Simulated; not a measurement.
The system is TiFe.

```xyz
2
Lattice="2.9760 0.0000 0.0000 0.0000 2.9760 0.0000 0.0000 0.0000 2.9760" Properties=species:S:1:pos:R:3 pbc="T T T"
Fe    0.0000    0.0000    0.0000
Ti    1.4880    1.4880    1.4880
```

Base run:

| Item | Value |
| --- | --- |
| Program | unnamed code |
| Functional | PBEsol |
| Potentials or basis | built-in PAW |
| Cutoff | 420 eV (not typed: the program's choice for these potentials) |
| k mesh | 8 × 8 × 8 |
| Occupations | fermi-dirac, width 0.05 eV |
| Spin | collinear spin, ferromagnetic start |
| Starting moments | [2.25, 0.75] μB |
| Fixed moment | 3 μB |

Its results: pressure 9.7 GPa; site moments Fe +2.45; Ti +0.29 μB.

**Question.** After a change of settings the same cell gave: pressure 39.6 GPa; site moments Fe +3.46; Ti +1.56 μB. Which change was it?
A. fixed moment from 3 μB to 1 μB; moments at the start from [2.25, 0.75] to [0.75, 0.25]
B. fixed moment from 3 μB to 5 μB; moments at the start from [2.25, 0.75] to [3.75, 1.25]
C. fixed moment from 3 μB to 6 μB; moments at the start from [2.25, 0.75] to [4.5, 1.5]
D. fixed moment from 3 μB to 2 μB; moments at the start from [2.25, 0.75] to [1.5, 0.5]

**Answer.** C.

Caveats: the total moment is fixed, so each spin has its own Fermi level; the PAW data sets come from PBE, with cores solved anew for the run's functional, which leaves a small shift of forces and pressure; the thresholds are loose for stress; the pressure on the cell as given is tens of GPa (some runs).

Run times: 7 timed runs behind this (PBEsol single point; inputs of 2 atoms) took 1.2 to 1.9 s of wall time each (median 1.3 s), on 2 threads of Arm Neoverse V2. Launch command: `dft run input.yaml --threads 2 --pin off --max-ram 5632MiB --backend cpu --events-out ev --progress --plain --runs-dir out`. The hosts were shared, and the program was a development build.
